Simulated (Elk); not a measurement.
## Density of states of GdCu

```xyz
2
Lattice="3.4851 0.0000 0.0000 0.0000 3.4851 0.0000 0.0000 0.0000 3.4851" Properties=species:S:1:pos:R:3 pbc="T T T"
Gd    1.7425    1.7425    1.7425
Cu    0.0000    0.0000    0.0000
```

The cell is the one relaxed in the Materials Project (mp-614455), not relaxed further here; entries there can be hypothetical.

Where the f shell is localised, expect the real compound to differ from this run without U.

Runs of this kind can end on a higher state of the open shell or of the magnetic order, so this needn't be the ground state of the method.

No spin–orbit coupling, which matters for the heavy atoms here.

Level of theory: DFT, PBE, all-electron APW+lo, Dirac cores, scalar-relativistic bands in Elk 11.2.3 with local patches.

Numerical set-up: a Γ-centred 8×8×8 k mesh, Fermi–Dirac smearing of 0.0816 eV, R·Kmax = 8 on the mean sphere radius, lmax = 10, spin-polarised from start moments Gd1 up, ending with a cell moment of 7.08 μB; no run of a second program bears this one out, and levels, gaps and moments can depend on Elk's basis and start.

States per eV and cell, averaged over 0.4 eV, from -6.7 to 5.9 eV, with energies (bin centres) from the Fermi level; empty bins are left out. The partial columns, the largest 4 alone, are parts inside the muffin-tin spheres by angular momentum, or the part between the spheres (interstitial), summed over atoms of an element and both spins.

```tsv
E (eV)	spin-up	spin-down	Gd f	Cu d	interstitial	Gd d
-6.6	0.01	0.00	0.00	0.00	0.00	0.00
-6.2	0.04	0.01	0.00	0.00	0.03	0.00
-5.8	0.08	0.04	0.00	0.00	0.06	0.00
-5.4	0.12	0.08	0.01	0.00	0.10	0.00
-5.0	0.27	0.11	0.10	0.00	0.14	0.00
-4.7	11.71	0.16	11.23	0.12	0.32	0.02
-4.3	6.94	0.27	6.35	0.17	0.38	0.05
-3.9	0.97	0.80	0.08	0.53	0.59	0.14
-3.5	2.09	2.17	0.06	2.87	0.75	0.22
-3.1	5.62	6.03	0.13	10.06	0.96	0.27
-2.7	4.48	4.32	0.10	7.72	0.61	0.14
-2.3	1.13	1.08	0.03	1.37	0.38	0.11
-2.0	0.34	0.50	0.01	0.41	0.19	0.07
-1.6	0.24	0.11	0.01	0.08	0.13	0.05
-1.2	0.50	0.24	0.02	0.11	0.30	0.14
-0.8	0.83	0.59	0.07	0.17	0.58	0.29
-0.4	0.77	1.04	0.22	0.19	0.68	0.35
0.0	0.80	1.25	0.63	0.18	0.57	0.41
0.4	1.25	9.22	8.55	0.23	0.78	0.65
0.7	0.67	8.24	7.44	0.15	0.61	0.48
1.1	0.40	1.66	0.54	0.11	0.58	0.63
1.5	0.99	0.89	0.15	0.09	0.64	0.77
1.9	0.73	0.25	0.03	0.04	0.32	0.46
2.3	0.86	0.79	0.06	0.07	0.53	0.79
2.7	0.93	0.87	0.06	0.08	0.56	0.86
3.1	0.65	0.86	0.05	0.07	0.46	0.70
3.4	0.87	1.03	0.06	0.11	0.55	0.94
3.8	1.14	0.61	0.04	0.12	0.49	0.92
4.2	0.73	0.53	0.03	0.07	0.34	0.67
4.6	0.39	1.07	0.03	0.09	0.38	0.81
5.0	0.14	0.96	0.03	0.07	0.30	0.59
5.4	0.21	0.51	0.02	0.04	0.19	0.38
5.8	0.44	0.31	0.02	0.03	0.21	0.36
```

Q: Which of the resolved shells contributes most within 0.3 eV of the Fermi level?

A: Gd f, with 63 % of all states there; Gd d follows with 11 %.

Q: Where is the centre of the filled Gd f states between -15 eV and the top of the filled states?

A: -4.40 eV from the Fermi level.

Time and hardware: the Elk run behind this (2 atoms in its input) took 4 min of wall time on one thread (processor not recorded).
